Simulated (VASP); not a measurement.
Crystal: TiNi.

```
Ti Ni
1.0
     2.88400    0.00000    0.00000
     0.00000    4.11000    0.00000
    -0.65731    0.00000    4.61846
Ti Ni
2 2
Cartesian
  0.7843 3.0825 3.3853
  1.4424 1.0275 1.2331
  -0.0137 3.0825 0.7851
  2.2404 1.0275 3.8333
```

| Quantity | Value |
| --- | --- |
| Program | VASP 6.6.1 |
| Task | relaxation of cell and atoms |
| Functional | PBEsol |
| Potentials or basis | VASP PAW PBE potentials, release 64 (Ti_sv, Ni) |
| Cutoff | 600 eV |
| k mesh | 8 × 6 × 4 |
| Occupations | gaussian, width 0.1 eV |
| Spin | no spin polarisation |

At the start: pressure -4.0 GPa; volume 13.69 Å³/atom.

Problem. How do energy, volume and symmetry change on relaxing?

Solution. Over 12 steps the energy falls by 24.4 meV/atom and the volume is 13.14 Å³/atom (-4.0 %); space group P2_1/m (No. 11, to 0.05 Å).

The path:
```
step  energy change (eV)  largest force (eV/Å)  pressure (GPa)  volume (Å³)
   1              0.0000                0.6349           -4.04        54.74
   2             -0.0560                0.5620            3.40        52.05
   3             -0.0570                0.5759            2.55        52.31
   4             -0.0886                0.1209            0.52        52.50
   5             -0.0888                0.1168            0.44        52.51
   6             -0.0921                0.0944           -0.40        52.78
   7             -0.0925                0.0835           -1.15        52.98
   8             -0.0940                0.0839           -0.75        52.84
   9             -0.0937                0.0948           -0.10        52.63
  10             -0.0958                0.0820            0.05        52.58
  11             -0.0970                0.0363            0.54        52.42
  12             -0.0976                0.0365            0.02        52.56
```

Final structure:
```
Ti Ni
1.0
     2.83088    0.00000    0.00600
     0.00000    4.04769    0.00000
    -0.63636    0.00000    4.58573
Ti Ni
2 2
Direct
  0.41754 0.75000 0.71515
  0.58246 0.25000 0.28485
  0.03666 0.75000 0.17394
  0.96334 0.25000 0.82606
```

Caveat: the PAW data sets were made with another functional, which shifts forces and pressure a little.

Cost: the PBEsol cell relaxation behind this (4 atoms in its input) took 28 min (wall time) on one MPI rank of Intel Xeon 6975P-C (Granite Rapids). Command: `mpirun -np 1 vasp_std > vasp.out`. The host was shared with other jobs.
